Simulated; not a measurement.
Runs of the program on TePb. It takes space group Fm-3m (No. 225, cubic). Conventional cell: a = 6.462 Å, b = 6.462 Å, c = 6.462 Å, α = 90.00°, β = 90.00°, γ = 90.00°. Pb (site symmetry m-3m) is surrounded by 6 Te at 3.23 Å. Te (site symmetry m-3m) is surrounded by 6 Pb at 3.23 Å.

```tsv
task	level	cell	pressure (GPa)	relaxed volume (Å³/atom)
relaxation of cell and atoms	RPBE+D4	relaxed	0.0	33.73
single point	PBE	as given	2.1	-
relaxation of cell and atoms	RPBE	relaxed	0.0	36.84
relaxation of cell and atoms	RPBE+D3(BJ)	relaxed	0.0	(a)
```

Alike in all rows: potentials or basis built-in PAW; no spin polarisation; k mesh 7 × 7 × 7; cutoff (eV) 420; smearing fermi-dirac 0.05 eV.

Estimate the missing entries.

(a) 26.98.

Caveats: the plane-wave basis is chosen anew once the cell has moved, so the energies of steps on either side of that aren't comparable (some runs); the PAW data sets come from PBE, with cores solved anew for the run's functional, which leaves a small shift of forces and pressure (some runs); the volume moved by over 15 % (some runs).

Wall time of the runs with 2 atoms in the input: PBE single point, 0.94 s; RPBE+D4 cell relaxation, 2.2 s; RPBE cell relaxation, 5 s; RPBE+D3(BJ) cell relaxation, 5.7 s. They ran on 2 threads of Arm Neoverse V1. This isn't a like-for-like benchmark. The hosts were shared, so the times are rough. The program was a development build.
